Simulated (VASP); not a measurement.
Runs of VASP 6.6.1 on Li3BrO. The structure is cubic, space group Pm-3m (No. 221). Conventional cell: a = 3.952 Å, b = 3.952 Å, c = 3.952 Å, α = 90.00°, β = 90.00°, γ = 90.00°. Around Li (site symmetry 4/mmm) lie 2 O at 1.98 Å. Around Br (site symmetry m-3m) lie 12 Li at 2.79 Å. O (site symmetry m-3m) is surrounded by 6 Li at 1.98 Å. 

| cell | gap on the mesh (eV) |
| --- | --- |
| Pm-3m, 12.34 Å³/atom | 4.30 |
| Pm-3m, 14.35 Å³/atom | 3.58 |
| Pm-3m, 12.01 Å³/atom | 4.32 |
| Pm-3m, 14.68 Å³/atom | (a) |

Alike in all rows: task single point; level PBEsol; potentials or basis VASP PAW PBE potentials, release 64 (Li_sv, Br, O); no spin polarisation; k mesh 4 × 4 × 4; cutoff (eV) 520; smearing gaussian 0.01 eV.

Task: Estimate the missing entries.

Result: (a) 3.47.

Caveats: the cutoff is under 1.25 times the usual one of these potentials, so pressure, stress and relaxed cells hold a basis-set (Pulay) error; the PAW data sets were made with another functional, which shifts forces and pressure a little.

A k mesh can miss the band edges, and the runs leave out spin-orbit coupling on Br.

Timing: 4 timed runs behind this (PBEsol single point; inputs of 5 atoms) took 14 to 20 s of wall time each, on one MPI rank of AMD EPYC 7R43 (Zen 3). Launch command: `mpirun -np 1 vasp_std > vasp.out`. The hosts were shared with other jobs, which can slow a run.
